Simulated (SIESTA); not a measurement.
The system is Fe.

```
Fe
1.0
     2.41537    0.00000    0.00000
     1.20126    2.35867    0.00000
     0.00726   -0.00016    4.27309
Fe
2
Direct
  0.13700 0.22948 0.25000
  0.86300 0.77052 0.75000
```

This isn't the form of Fe at room conditions, which is bcc.

* Program: SIESTA 5.4.2
* Task: single point
* Functional: PBEsol
* Potentials or basis: PseudoDojo 0.4 standard (PBEsol files)
* Basis: DZP (energy shift 0.003 Ry; two zetas on semicore shells)
* Grid cutoff: 800 Ry
* Energy shift: 0.003 Ry
* k mesh: 12 × 11 × 6
* Occupations: fermi-dirac, width 0.05 eV
* Spin: collinear spin, ferromagnetic start
* Starting moments: [3.0, 3.0] μB

On this cell: pressure -10.7 GPa; largest force 0.103 eV/Å; net moment 5.16 μB per cell; site moments Fe +2.58 μB; band gap on the k mesh none (metal or under the smearing width).

The same run follows on a disturbed copy (atoms moved at random, drawn with an rms of 0.05 Å):

```xyz
2
Lattice="2.4154 0.0000 0.0000 1.2013 2.3587 0.0000 0.0073 -0.0002 4.2731" Properties=species:S:1:pos:R:3 pbc="T T T"
Fe    0.6059    0.5637    1.0886
Fe    3.0522    1.8970    3.2007
```

**Question.** What does the disturbed cell give?

**Answer.** The energy (extrapolated to zero smearing) moves by +0.2 meV/atom; pressure -10.7 GPa; largest force 0.237 eV/Å; net moment 5.17 μB per cell; site moments Fe +2.58 μB; band gap on the k mesh none (metal or under the smearing width).

Forces on the atoms (eV/Å):
```
Fe  -0.050  0.041 -0.228
Fe   0.050 -0.043  0.227
```

Stress tensor (GPa, compression positive):
```
-10.79   0.58   0.13
  0.58 -11.16  -0.13
  0.13  -0.13 -10.15
```

Caveats: short orbitals over semicore shells can move pressures by several GPa; the basis of atomic orbitals isn't converged, which shifts pressures, moduli and gaps.

Timing: of two timed runs behind this (PBEsol single point; inputs of 2 atoms), the shorter took 1.7 min of wall time and the longer 1.8 min, on one thread of Arm Neoverse V1. Launch command of the longer: `siesta < Fe.fdf > Fe.out 2>&1`. The hosts were shared, so the times are rough.
